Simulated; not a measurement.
YZnAsO: short molecular dynamics at 200 K

These are results of DFT PBE, scalar-relativistic, plane waves, PAW, not measurements. Settings: plane waves to 420 eV, k-mesh 2×2×2 (shifted by 0.5, 0.5, 0.5 steps), Fermi–Dirac smearing 0.02 eV. The mesh is coarse. No spin polarisation.

16 atoms, starting at 1.00 times the perfect crystal's volume (space group P4/nmm, the cell as given, not relaxed at this level); constant energy, velocities drawn at 200 K, fixed cell; 35 steps of 1 fs. The run is short and not equilibrated.

First frame:

```yaml
crystal:
  lattice:
    - [3.97472, -3.97472, 0.00000]
    - [3.97472, 3.97472, 0.00000]
    - [0.00000, 0.00000, 8.96307]
  atoms:
    - { symbol: Y, position: [0.75000, 0.25000, 0.87826] }
    - { symbol: Y, position: [0.25000, 0.75000, 0.87826] }
    - { symbol: Y, position: [0.25000, 0.25000, 0.12174] }
    - { symbol: Y, position: [0.75000, 0.75000, 0.12174] }
    - { symbol: Zn, position: [0.00000, 0.00000, 0.50000] }
    - { symbol: Zn, position: [0.50000, 0.50000, 0.50000] }
    - { symbol: Zn, position: [0.00000, 0.50000, 0.50000] }
    - { symbol: Zn, position: [0.50000, 0.00000, 0.50000] }
    - { symbol: As, position: [0.75000, 0.25000, 0.31777] }
    - { symbol: As, position: [0.25000, 0.75000, 0.31777] }
    - { symbol: As, position: [0.25000, 0.25000, 0.68223] }
    - { symbol: As, position: [0.75000, 0.75000, 0.68223] }
    - { symbol: O, position: [0.00000, 0.00000, 0.00000] }
    - { symbol: O, position: [0.50000, 0.50000, 0.00000] }
    - { symbol: O, position: [0.00000, 0.50000, 0.00000] }
    - { symbol: O, position: [0.50000, 0.00000, 0.00000] }
```

```yaml
Mean_temperature_over_the_second_half: 99 K
Mean_pressure_over_the_second_half_kinetic_part_included: -0.1 GPa
Mean_potential_energy_above_the_perfect_crystal_as_given_at_volume_ratio_1;_besides_heat_the_difference_comes_from_the_crystal's_own_forces_of_up_to_0.14_eV/Å_and_pressure_of_-1.0_GPa;_its_own_run_had_another_smearing_without_effect_beside_its_gap: 12 meV/atom
Drift_of_the_conserved_energy_over_the_run: 0.0069 meV/atom
Mean-square_drift_of_As_from_first_to_last_step_mean_shift_of_all_atoms_removed: 0.01 Å²
Mean-square_drift_of_O_from_first_to_last_step_mean_shift_of_all_atoms_removed: 0.00 Å²
Mean-square_drift_of_Y_from_first_to_last_step_mean_shift_of_all_atoms_removed: 0.00 Å²
Mean-square_drift_of_Zn_from_first_to_last_step_mean_shift_of_all_atoms_removed: 0.01 Å²
```

Pair distribution functions g(r), second half of the run, up to half the cell's height:

```
r (Å) As-Zn O-O   O-Y  Zn-Zn
 2.05    0.0   0.0   0.0    0.0
 2.15    0.0   0.0   6.3    0.0
 2.25    0.0   0.0  30.4    0.0
 2.35    0.0   0.0   5.7    0.0
 2.45    4.2   0.0   1.8    0.0
 2.55   19.5   0.0   0.0    0.0
 2.65   10.5   0.0   0.0    0.0
 2.75    0.0  13.0   0.0   11.2
```

Along the run (potential energy from its first value; pressure with the kinetic part):

```csv
t (fs),T (K),ΔE_pot (meV/atom),P (GPa)
0.0,200,0.0,-0.8
1.0,200,0.0,-0.8
2.0,198,0.2,-0.8
3.0,196,0.5,-0.8
4.0,193,0.8,-0.7
5.0,189,1.3,-0.7
6.0,185,1.9,-0.7
7.0,179,2.5,-0.6
8.0,174,3.2,-0.6
9.0,168,3.9,-0.6
10.0,161,4.7,-0.5
11.0,155,5.5,-0.5
12.0,148,6.3,-0.5
13.0,142,7.0,-0.4
14.0,136,7.8,-0.4
15.0,130,8.5,-0.3
16.0,124,9.2,-0.3
17.0,120,9.8,-0.3
18.0,115,10.3,-0.3
19.0,111,10.8,-0.2
20.0,108,11.2,-0.2
21.0,105,11.6,-0.2
22.0,102,11.9,-0.1
23.0,100,12.1,-0.1
24.0,99,12.3,-0.1
25.0,97,12.4,-0.1
26.0,96,12.6,-0.1
27.0,96,12.6,0.0
28.0,95,12.7,0.0
29.0,95,12.8,0.0
30.0,94,12.8,0.0
31.0,94,12.9,0.0
32.0,94,12.9,0.0
33.0,93,12.9,0.0
34.0,93,13.0,0.0
35.0,92,13.1,0.0
```

Wall time of the runs with 16 atoms in the input: PBE single point, 4.7 s; PBE dynamics run, 97 s. They ran on 4 threads (processor not recorded). Launch command: `dft run input.yaml --threads 4 --pin off --max-ram 5120MiB --backend cpu --events-out ev --progress --plain --runs-dir out`. Each time covers all that its run computed. The program was a development build.
